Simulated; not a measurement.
**Calculated with an electronic-structure code: MgPd, vacancy hop by nudged elastic band**

The input file (plane waves):

```yaml
crystal:
  lattice:
    - [6.261422, 0.0, 0.0]
    - [0.0, 6.261422, 0.0]
    - [0.0, 0.0, 6.261422]
  atoms:
    - { symbol: Mg, position: [0.00149737, -0.00430876, -0.00727377] }
    - { symbol: Pd, position: [0.2510893, 0.25159845, 0.2489116] }
    - { symbol: Pd, position: [0.25212147, 0.25019193, 0.74974887] }
    - { symbol: Mg, position: [-0.00516298, 0.50022592, -0.00071116] }
    - { symbol: Pd, position: [0.25542805, 0.74919843, 0.24968862] }
    - { symbol: Mg, position: [-0.00429656, 0.49731343, 0.50540999] }
    - { symbol: Pd, position: [0.24872061, 0.75226392, 0.75487993] }
    - { symbol: Mg, position: [0.50180461, 0.00124073, 0.00023332] }
    - { symbol: Pd, position: [0.75136254, 0.2556522, 0.24729571] }
    - { symbol: Mg, position: [0.49720497, 0.00356029, 0.49435626] }
    - { symbol: Pd, position: [0.7541312, 0.25157082, 0.7555099] }
    - { symbol: Mg, position: [0.49708658, 0.50214033, -0.00685558] }
    - { symbol: Pd, position: [0.75035137, 0.7480477, 0.24892303] }
    - { symbol: Mg, position: [0.50280214, 0.50407304, 0.50011072] }
    - { symbol: Pd, position: [0.74731489, 0.7500203, 0.74474174] }
kpoints:
  mp_grid: { grid: [2, 2, 2] }
magnetization:
  spin_polarized: false
scf:
  occupations: { method: gaussian, width: 0.1 }
hamiltonian:
  pseudopotentials: { kind: paw }
  xc: pbe
basis:
  ecutwfc: 420
neb:
  images: 3
  relax_end_points: true
  climbing: true
  f_tol: 0.1
  max_iterations: 40
  order_check: false
  final_atoms:
    - { symbol: Mg, position: [0.00155636, 0.00064328, -0.50568219] }
    - { symbol: Pd, position: [0.2510893, 0.25159845, 0.2489116] }
    - { symbol: Pd, position: [0.25212147, 0.25019193, 0.74974887] }
    - { symbol: Mg, position: [-0.00516298, 0.50022592, -0.00071116] }
    - { symbol: Pd, position: [0.25542805, 0.74919843, 0.24968862] }
    - { symbol: Mg, position: [-0.00429656, 0.49731343, 0.50540999] }
    - { symbol: Pd, position: [0.24872061, 0.75226392, 0.75487993] }
    - { symbol: Mg, position: [0.50180461, 0.00124073, 0.00023332] }
    - { symbol: Pd, position: [0.75136254, 0.2556522, 0.24729571] }
    - { symbol: Mg, position: [0.49720497, 0.00356029, 0.49435626] }
    - { symbol: Pd, position: [0.7541312, 0.25157082, 0.7555099] }
    - { symbol: Mg, position: [0.49708658, 0.50214033, -0.00685558] }
    - { symbol: Pd, position: [0.75035137, 0.7480477, 0.24892303] }
    - { symbol: Mg, position: [0.50280214, 0.50407304, 0.50011072] }
    - { symbol: Pd, position: [0.74731489, 0.7500203, 0.74474174] }
```

Launch command:

```bash
dft run input.yaml --threads 4 --pin off --max-ram 8192MiB --backend cpu --events-out ev --progress --plain --runs-dir out
```

Origin of the cell: a database entry, scaled a little.

The cell is 2×2×2 cells of MgPd with one Mg taken out; atom 1 (Mg) hops into the empty site, 3.12 Å away before the end points are relaxed. All atoms were shaken by about 0.02 Å first.

Output (shortened):

```
Warning: neb: disabling space-group detection — the band's intermediate images generally break the endpoint symmetry, so no spatial operation reduces the k-mesh or symmetrises the density, ex […]
Pseudopotentials: kind: paw
Pseudopotential: Mg, paw, valence charge 10, recommended cutoff 420 eV (normal), Mg.paw
Pseudopotential: Pd, paw, valence charge 18, recommended cutoff 420 eV (normal), Pd.paw
Functional definition: PBE
  exchange = pbe_x(kappa = kappa, mu = beta*pi^2/3)
  correlation = pbe_c(beta = beta)
parallel-image band execution: 3 concurrent image workers
NEB image 0
Crystal: 15 atoms, lattice volume = 245.482 Å³
Basis set: ecut = 420 eV, 4801 PW (Γ), exchange–correlation on 90×90×90 points (8 copies of the dense FFT grid, shifted against one another)
Bands: 129, of which v1, the nominal top of the filled ones, is band 107 counted from 1 (106 counted from 0)
[… 6 lines left out …]
Initial density: superposition of atomic densities (neutral atoms: chi_scale 0, normalization atom), corrected by the library's trained network
Functional: x = pbe(κ = 0.804, μ = 0.219515), c = pbe(β = 0.066725)
SCF iter   1: F=—  HF=-69257.212290 eV  Δρ=4.09e-3  dr2=2.20e-2  defer=42
SCF iter   2: F=—  HF=-69257.210015 eV  Δρ=9.06e-4  dr2=3.97e-3  defer=61
SCF iter   3: F=—  HF=-69257.210242 eV  Δρ=7.68e-4  dr2=3.87e-3  defer=61
SCF iter   4: F=—  HF=-69257.209507 eV  Δρ=1.93e-4  dr2=2.18e-4  defer=61
SCF iter   5: F=—  HF=-69257.209470 eV  Δρ=5.16e-5  dr2=8.92e-6  defer=61
SCF iter   6: F=—  HF=-69257.209364 eV  Δρ=1.37e-5  dr2=6.41e-7  defer=61
SCF iter   7: F=-69257.209364 eV  HF=-69257.209364 eV  Δρ=4.39e-6  dr2=8.49e-8
NEB iter   1: max|band force component| = 2.735e0 eV/Å  barrier→ = 3.4934 eV  barrier← = 3.4934 eV  Δτ_max = 0.1996 Å  (51 SCF iters)
NEB iter   2: max|band force component| = 1.109e0 eV/Å  barrier→ = 1.4200 eV  barrier← = 1.4200 eV  Δτ_max = 0.1158 Å  (28 SCF iters)
NEB iter   3: max|band force component| = 2.518e-1 eV/Å  barrier→ = 1.0123 eV  barrier← = 1.0123 eV  CI = image 2  Δτ_max = 0.0326 Å  (26 SCF iters)
NEB iter   4: max|band force component| = 4.443e-2 eV/Å  barrier→ = 1.0044 eV  barrier← = 1.0044 eV  CI = image 2  Δτ_max = 0.0000 Å  (21 SCF iters)
--- NEB band (5 images, 4 band iterations, 126 SCF iterations, 34 more in tests of the images' electronic states and relaxations of end points) ---
  forward barrier  = 1.004365 eV
  backward barrier = 1.004363 eV
  lagrangian_above_aufbau_ev (what the smearing adds, to first order; not taken off the barriers): saddle image -0.014264 eV, end points -0.038938 and -0.038974 eV
  climbing image's point = of an order that was not read
  energies are F+E_penalty+E_count in eV, relative to image 0
  image     s (Å)  Δ vs image 0  max|band force component| (eV/Å)
      0    0.0000      0.000000                                 —
      1    0.8931      0.450637                          4.413e-2
  *   2    1.7860      1.004365                          2.085e-2
      3    2.6835      0.445520                          4.443e-2
      4    3.5813      0.000001                                 —
```

The converged band:

```
image  path over all atoms (Å)  ΔF (eV)  Mg x     y  z (Å)
    0                     0.00    0.000  0.00  0.01  -0.01
    1                     0.89    0.451  0.00  0.01  -0.68
    2                     1.79    1.004  0.00  0.01  -1.57
    3                     2.68    0.446  0.00  0.01  -2.47
    4                     3.58    0.000  0.00  0.01  -3.14
```

Relaxed start, forces in eV/Å:

```xyz
15
Lattice="6.261 0.000 0.000 0.000 6.261 0.000 0.000 0.000 6.261" Properties=species:S:1:pos:R:3:forces:R:3 pbc="T T T" image=0
Mg    0.000    0.005   -0.009    0.003    0.001    0.003
Pd    1.523    1.528    1.601    0.000   -0.002    0.002
Pd    1.524    1.529    4.647   -0.002   -0.001    0.003
Mg    0.000    3.137   -0.006    0.000   -0.003    0.000
Pd    1.522    4.745    1.601   -0.001   -0.003    0.004
Mg    0.001    3.135    3.124    0.002    0.003    0.001
Pd    1.524    4.743    4.647   -0.005    0.002    0.000
Mg    3.132    0.004   -0.006   -0.002    0.002   -0.001
Pd    4.740    1.526    1.603    0.003    0.002   -0.002
Mg    3.130    0.005    3.125    0.001    0.002    0.000
Pd    4.738    1.528    4.647    0.004    0.001   -0.003
Mg    3.132    3.137   -0.005    0.000   -0.001    0.000
Pd    4.741    4.746    1.604   -0.001   -0.003   -0.005
Mg    3.132    3.136    3.123   -0.002    0.000    0.002
Pd    4.740    4.744    4.646   -0.001    0.001   -0.002
```

Highest image (2), forces in eV/Å:

```xyz
15
Lattice="6.261 0.000 0.000 0.000 6.261 0.000 0.000 0.000 6.261" Properties=species:S:1:pos:R:3:forces:R:3 pbc="T T T" image=2
Mg    0.001    0.006   -1.572    0.001    0.000   -0.001
Pd    1.410    1.415    1.559   -0.019   -0.019    0.000
Pd    1.747    1.753    4.690   -0.015   -0.015    0.001
Mg    0.001    3.137   -0.017    0.000    0.000   -0.021
Pd    1.410    4.859    1.560   -0.019    0.019   -0.001
Mg    0.001    3.137    3.136    0.000    0.000    0.021
Pd    1.747    4.521    4.690   -0.016    0.016    0.001
Mg    3.131    0.006   -0.017    0.000    0.000   -0.021
Pd    4.853    1.415    1.559    0.019   -0.019    0.000
Mg    3.131    0.007    3.136    0.000    0.000    0.021
Pd    4.515    1.753    4.690    0.015   -0.015    0.001
Mg    3.131    3.137    0.221    0.000    0.000   -0.001
Pd    4.853    4.859    1.560    0.019    0.019   -0.001
Mg    3.131    3.137    2.898    0.000    0.000    0.001
Pd    4.515    4.521    4.690    0.015    0.015    0.001
```

Relaxed end, forces in eV/Å:

```xyz
15
Lattice="6.261 0.000 0.000 0.000 6.261 0.000 0.000 0.000 6.261" Properties=species:S:1:pos:R:3:forces:R:3 pbc="T T T" image=4
Mg    0.001    0.008   -3.139    0.000   -0.002    0.006
Pd    1.523    1.530    1.516    0.001    0.000    0.001
Pd    1.521    1.528    4.734    0.004    0.003    0.000
Mg    0.001    3.139   -0.006   -0.001    0.000    0.002
Pd    1.525    4.746    1.517   -0.002    0.000    0.002
Mg    0.001    3.138    3.125   -0.001    0.000    0.000
Pd    1.523    4.747    4.733   -0.005    0.000    0.001
Mg    3.132    0.007   -0.005   -0.001   -0.001    0.000
Pd    4.738    1.531    1.517    0.004    0.000    0.000
Mg    3.131    0.008    3.126   -0.001    0.000   -0.002
Pd    4.740    1.529    4.734    0.004   -0.001   -0.003
Mg    3.131    3.138   -0.008   -0.001    0.001    0.003
Pd    4.738    4.745    1.519    0.002    0.001   -0.007
Mg    3.131    3.137    3.126   -0.001    0.002    0.000
Pd    4.741    4.748    4.734   -0.002   -0.003   -0.003
```

Barrier of this path: 1.00 eV forwards, 1.00 eV backwards, after 4 band iterations.

Caveats: the k mesh is coarse if the cell is a metal; a small cell with a neutral vacancy and no spin, whose shape can make like sites unlike; the cell is held at a rescaled volume, and strain moves barriers; the hop was drawn among near neighbours and need not be the easiest path; few images and a loose tolerance, and neither the top nor the ends were tested for their order.

The run took 56 s on 4 threads of AMD EPYC 7R13 Processor (Zen 3), on a shared host, peak memory 1.5 GiB, from the program's own first density.
